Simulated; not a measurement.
# KH: short molecular dynamics at 800 K

Computed with DFT PBE, scalar-relativistic, plane waves, PAW. Cutoff 420 eV, shifted (0.5, 0.5, 0.5 steps) 2×2×2 k-points, Fermi–Dirac smearing of 0.069 eV. The mesh is coarse. No spin polarisation.

16 atoms, starting at 1.02 times the perfect crystal's volume (space group Fm-3m, the cell as given, not relaxed at this level); Nosé–Hoover thermostat at 800 K, fixed cell; 30 steps of 2 fs. The run is short and not equilibrated. 

First frame:

```yaml
crystal:
  lattice:
    - [5.73775, 0.00000, 5.73775]
    - [5.73775, 5.73775, 0.00000]
    - [0.00000, 5.73775, 5.73775]
  atoms:
    - { symbol: K, position: [0.00000, 0.00000, 0.00000] }
    - { symbol: K, position: [0.00000, 0.50000, 0.00000] }
    - { symbol: K, position: [0.50000, 0.00000, 0.00000] }
    - { symbol: K, position: [0.50000, 0.50000, 0.00000] }
    - { symbol: K, position: [0.00000, 0.00000, 0.50000] }
    - { symbol: K, position: [0.00000, 0.50000, 0.50000] }
    - { symbol: K, position: [0.50000, 0.00000, 0.50000] }
    - { symbol: K, position: [0.50000, 0.50000, 0.50000] }
    - { symbol: H, position: [0.25000, 0.25000, 0.25000] }
    - { symbol: H, position: [0.25000, 0.75000, 0.25000] }
    - { symbol: H, position: [0.75000, 0.25000, 0.25000] }
    - { symbol: H, position: [0.75000, 0.75000, 0.25000] }
    - { symbol: H, position: [0.25000, 0.25000, 0.75000] }
    - { symbol: H, position: [0.25000, 0.75000, 0.75000] }
    - { symbol: H, position: [0.75000, 0.25000, 0.75000] }
    - { symbol: H, position: [0.75000, 0.75000, 0.75000] }
```

```
Mean temperature over the second half                                                                                                                                                                         : 460 K
Mean pressure over the second half (kinetic part included)                                                                                                                                                    : 0.6 GPa
Mean potential energy above the perfect crystal (as given, at volume ratio 1; besides heat the difference comes from the volume, 2 % larger; its own run had another smearing, without effect beside its gap) : 46 meV/atom
Drift of the conserved energy over the run                                                                                                                                                                    : 0.46 meV/atom
Mean-square drift of H from first to last step (mean shift of all atoms removed)                                                                                                                              : 0.23 Å²
Mean-square drift of K from first to last step (mean shift of all atoms removed)                                                                                                                              : 0.12 Å²
```

Pair distribution functions g(r), second half of the run, up to half the cell's height:

```tsv
r (Å)	H-K
2.25	0.0
2.35	0.2
2.45	1.0
2.55	1.9
2.65	4.5
2.75	5.4
2.85	4.6
2.95	3.8
3.05	2.2
3.15	1.4
3.25	0.8
```

Along the run (potential energy from its first value; pressure with the kinetic part):

| t (fs) | T (K) | ΔE_pot (meV/atom) | P (GPa) |
| --- | --- | --- | --- |
| 0.0 | 800 | 0.0 | 0.2 |
| 2.0 | 781 | 2.3 | 0.2 |
| 4.0 | 727 | 9.0 | 0.3 |
| 6.0 | 645 | 18.9 | 0.4 |
| 8.0 | 550 | 30.6 | 0.5 |
| 10.0 | 457 | 42.0 | 0.6 |
| 12.0 | 386 | 50.8 | 0.7 |
| 14.0 | 350 | 55.3 | 0.7 |
| 16.0 | 353 | 54.9 | 0.7 |
| 18.0 | 388 | 50.6 | 0.7 |
| 20.0 | 440 | 44.3 | 0.6 |
| 22.0 | 494 | 38.0 | 0.6 |
| 24.0 | 537 | 32.8 | 0.5 |
| 26.0 | 568 | 29.4 | 0.5 |
| 28.0 | 586 | 27.5 | 0.4 |
| 30.0 | 596 | 26.7 | 0.3 |
| 32.0 | 598 | 26.7 | 0.3 |
| 34.0 | 596 | 27.3 | 0.3 |
| 36.0 | 588 | 28.6 | 0.3 |
| 38.0 | 574 | 30.6 | 0.4 |
| 40.0 | 554 | 33.3 | 0.4 |
| 42.0 | 530 | 36.7 | 0.5 |
| 44.0 | 500 | 40.6 | 0.6 |
| 46.0 | 468 | 45.0 | 0.7 |
| 48.0 | 431 | 49.8 | 0.7 |
| 50.0 | 390 | 55.0 | 0.8 |
| 52.0 | 348 | 60.5 | 0.8 |
| 54.0 | 310 | 65.5 | 0.9 |
| 56.0 | 287 | 68.7 | 0.9 |
| 58.0 | 285 | 69.2 | 0.9 |
| 60.0 | 309 | 66.7 | 0.8 |

Wall-clock times with 16 atoms in the input: PBE single point, 1.8 s; PBE dynamics run, 36 s. They ran on 4 threads (processor not recorded). Launch command: `dft run input.yaml --threads 4 --pin off --max-ram 5120MiB --backend cpu --events-out ev --progress --plain --runs-dir out`. Each time covers all that its run computed. The program was a development build.
